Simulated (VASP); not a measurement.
Wanted: the native input for a VASP 6.6.1 run.

```yaml
Task: single point
Functional: PBEsol
Potentials_or_basis: VASP PAW PBE potentials, release 64 (Li_sv, S)
Cutoff: 520 eV
k_mesh: 8 × 8 × 8
Occupations: gaussian, width 0.05 eV
Spin: no spin polarisation
Dipole_correction: no
Further_INCAR_settings: ALGO = Normal; EDIFF = 1e-06; NBANDS = 13
```

The structure of Li2S lies in POSCAR:

```
Li2S
1.0
   -0.2140500000      2.8540000000      2.8540000000
    2.6399500000      0.0000000000      2.6399500000
    2.8540000000      2.8540000000     -0.2140500000
Li S
2 1
Direct
    0.2500000000      0.2500000000      0.2500000000
    0.7500000000      0.7500000000      0.7500000000
    0.0000000000      0.0000000000      0.0000000000
```

The cell isn't the ideal one: strain -0.1500 x Voigt [0, 0, 0, 0, 1, 0], atoms carried along.

The input as run:

INCAR

```
PREC     = Accurate       # precision mode
ENCUT    = 520            # plane-wave cutoff, eV
EDIFF    = 1E-6           # SCF threshold, eV
ISMEAR   = 0              # smearing method
SIGMA    = 0.05           # smearing width, eV
LREAL    = F              # projectors in reciprocal space
LASPH    = T              # aspherical terms in the spheres
NELM     = 80             # most SCF steps
ALGO     = Normal         # electronic algorithm
ISIF     = 2              # what is computed and relaxed
LWAVE    = F              # write WAVECAR
LCHARG   = F              # write CHGCAR
GGA      = PS             # functional
NBANDS   = 13             # bands
```

KPOINTS

```
regular mesh
0
Gamma
  8 8 8
```

Potentials or basis: VASP PAW PBE potentials, release 64 (Li_sv, S).

The run is started by

```console
$ cat potpaw_PBE.64/Li_sv/POTCAR potpaw_PBE.64/S/POTCAR > POTCAR
$ mpirun -np 1 vasp_std > vasp.out
```

Results of the run:

The largest force is 0.184 eV/Å. The band gap on the k mesh is 2.88 eV, indirect (least direct gap 3.46 eV).

Caveat: the PAW data sets were made with another functional, which shifts forces and pressure a little.

Wall time 29 s on 1 thread of AMD EPYC 9R45 (Zen 5), on a shared host, peak memory 0.15 GiB.
